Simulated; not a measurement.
The cell is a 9-atom cell of Be2TlBO3F2 from a published structure; cell and atoms were relaxed with r2SCAN+rVV10. The symmetry is R32 (No. 155, trigonal); conventional cell a = 4.438 Å, c = 19.079 Å, 12.05 Å³ an atom. Around Be lie 1 F at 1.53 Å and 3 O at 1.63 Å; around Tl lie 6 F at 2.79 Å; around B lie 3 O at 1.37 Å; around O lie 1 B at 1.37 Å and 2 Be at 1.63 Å; around F lie 1 Be at 1.53 Å and 3 Tl at 2.79 Å.

```
Be Tl B O F
1.0
     2.21904    1.28116    6.35973
    -2.21904    1.28116    6.35973
     0.00000   -2.56233    6.35973
Be Tl B O F
2 1 1 3 2
Cartesian
  0.0000 0.0000 3.7340
  0.0000 0.0000 15.3452
  0.0000 0.0000 0.0000
  0.0000 0.0000 9.5396
  -0.6853 -1.1871 9.5396
  1.3707 0.0000 9.5396
  -0.6853 1.1871 9.5396
  0.0000 0.0000 5.2638
  0.0000 0.0000 13.8154
```

The questions ask for values computed with a PAW code on this geometry. No spin polarisation; the structure comes from an open crystallographic database, the properties from the calculation.

Given (8×8×8 mesh): PBE gives an indirect gap of 4.33 eV, from H₀–L (0.10 of the way from H₀) to T; the least direct gap is 5.13 eV at T–H₂ (0.20 of the way from T).

Problem. Estimate the gap with r2SCAN on 8×8×8.

Solution. The r2SCAN gap is indirect, 4.66 eV (H₀–L (0.14 of the way from H₀) to T), below the direct gap of 5.51 eV at T–H₂ (0.20 of the way from T). The gap differs by +0.33 eV from PBE's.

Problem. How does the gap change from PBE to HSE06 (4×4×4)?

Solution. With HSE06 the valence top lies at S₀ and the conduction bottom at T, 5.43 eV higher; the smallest vertical gap, at T–H₂ (0.20 of the way from T), is 6.39 eV. The gap differs by +1.10 eV from PBE's.

Problem. What does G0W0@PBE with 323 empty bands, a screening cutoff of 120 eV and a 4×4×4 mesh give?

Solution. 6.70 eV (PBE's gap over the path plus the quasiparticle shift read on the mesh). The quasiparticle gap on this mesh is 6.75 eV (T–H₂ (0.82 of the way from T) to T), against 4.38 eV from PBE: +2.37 eV. Renormalisation factors Z lie between 0.78 and 0.86. G0W0 values are finite-basis, finite-mesh values.

Problem. What are ε∞ and the Born charges with r2SCAN?

Solution. The clamped-ion dielectric constant comes out as 2.78 along x and y, 2.62 along z. Born charges, averaged over directions: Be +1.91, Tl +1.71, B +2.11, O -1.69, F -1.29 e.

Spin-orbit coupling is left out; in compounds of Pb, Bi, Tl or Hg it can lower a gap by up to about 1 eV, split its edges or invert the bands.

Where an edge lies off the special points, it is a point of the mesh or the k point where a search put PBE's edge or least direct gap, reused for the other functionals, whose own edges may lie a little apart; PBE's own value is read along its path and can be a few hundredths of an eV high.

With a shallow d shell on the cation, G0W0 converges slowly in bands and cutoff, so these values are in doubt.

Timing: 5 of the runs behind this (inputs of 9 atoms) took 14 s to 5.5 min of wall time each (median 48 s), on 2 threads (processor not recorded). Among them: PBE band structure, 14 s; r2SCAN single point, 23 s; r2SCAN+rVV10 relaxation, 1.9 min. Launch command: `dft run input.yaml --threads 2 --pin off --max-ram 18432MiB --backend cpu --events-out ev --progress --plain --runs-dir out`. The times give a sense of scale, and aren't a controlled comparison. The program was a development build.
